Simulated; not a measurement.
**Stress against strain in HfRh3**

```xyz
4
Lattice="3.9110 0.0000 0.0000 0.0000 3.9110 0.0000 0.0000 0.0000 3.9110" Properties=species:S:1:pos:R:3 pbc="T T T"
Hf    0.0000    0.0000    0.0000
Rh    0.0000    1.9555    1.9555
Rh    1.9555    0.0000    1.9555
Rh    1.9555    1.9555    0.0000
```

Atom numbers follow the list: Hf1, Rh2, Rh3, Rh4.

The geometry is COD entry 1537856, unchecked; take it as a test cell.

Spin polarisation is left out, and whether a magnetic state lies lower isn't shown here.

Spin–orbit coupling is left out, though it moves levels of the heavy atoms by tenths of an eV or more.

Computed with DFT, PBEsol, all-electron LAPW, scalar-relativistic.

Sampling and basis: a Γ-centred 9×9×9 k mesh, Fermi–Dirac smearing of 0.05 eV, basis error target 0.5 meV/atom, no spin polarisation.

The strain is applied along the Cartesian axes of the cell as listed (the other components stay zero). Fractional coordinates are held (clamped ions).

σ is the change of stress from the unstrained cell, whose pressure is -2.99 GPa (positive in compression); in σ tension is positive, so slopes are stress–strain coefficients at that pressure. In a metal the k mesh adds noise.

Only quantities that a quadratic follows smoothly over the whole series are listed; rougher ones are left out.

```
εxx = εyy  σzz (GPa)  σxx (GPa)
  -0.0200      -7.93     -11.55
  -0.0100      -3.77      -5.45
   0.0000       0.00       0.00
   0.0200       6.49       9.21
```

Q: Fit the series and read off the stiffness at zero strain.

A: Least-squares fits y = p0 + p1 x + p2 x² to the rows give σzz (GPa): p1 = 360, p2 = -1800; σxx (GPa): p1 = 519, p2 = -3000. So 2 C12 = 360 GPa and C11 + C12 = 519 GPa.

Q: One run, at εxx = εyy = 0.0100, is withheld. Predict its row.

A: The fits give 3.43, 4.91; the run gave 3.41, 4.87.

Time and hardware: 5 timed runs behind this (inputs of 4 atoms) needed 87 s to 3.6 min of wall time each (median 90 s), on one thread of Arm Neoverse V1 or Intel Xeon 6975P-C (Granite Rapids). Launch command: `dft run input.yaml --threads 1 --pin off --max-ram 4096MiB --backend cpu --events-out ev --progress --plain --runs-dir out`. The hosts were shared with other jobs. The program was a development build.
